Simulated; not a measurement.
BaMn2Sb2:

```
CELL_PARAMETERS angstrom
-2.26515 2.26515 6.47191
2.26515 -2.26515 6.47191
2.26515 2.26515 -6.47191
ATOMIC_POSITIONS crystal
Ba 0.00000 0.00000 0.00000
Sb 0.36377 0.36377 0.00000
Sb 0.63623 0.63623 0.00000
Mn 0.25000 0.75000 0.50000
Mn 0.75000 0.25000 0.50000
```

The cell is a database's computed one.

Program: an electronic-structure code. Alike in all runs: potentials or basis built-in PAW; cell as given; smearing fermi-dirac 0.05 eV. Hardware: 2 threads of Arm Neoverse V2, with other jobs on the host.

Problem. Order these runs on this cell by their wall time, lowest first.
A. task single point; level PBE; spin collinear, ferromagnetic start; fixed moment (μB) 6.0; k mesh 7 × 7 × 7; cutoff (eV) 420
B. task band structure; level r2SCAN; spin non-collinear, ferromagnetic start, SOC; k mesh 8 × 8 × 8; cutoff (eV) 500; points for each segment of the path 14
C. task single point; level PBE; spin collinear, program default start; fixed moment (μB) 0.0; k mesh 7 × 7 × 7; cutoff (eV) 420

Solution. C (8.3 s), A (23 s), B (860 s).

Caveats: the total moment is fixed, so each spin has its own Fermi level (some runs); the magnetic or orbital state may not be the lowest (some runs).
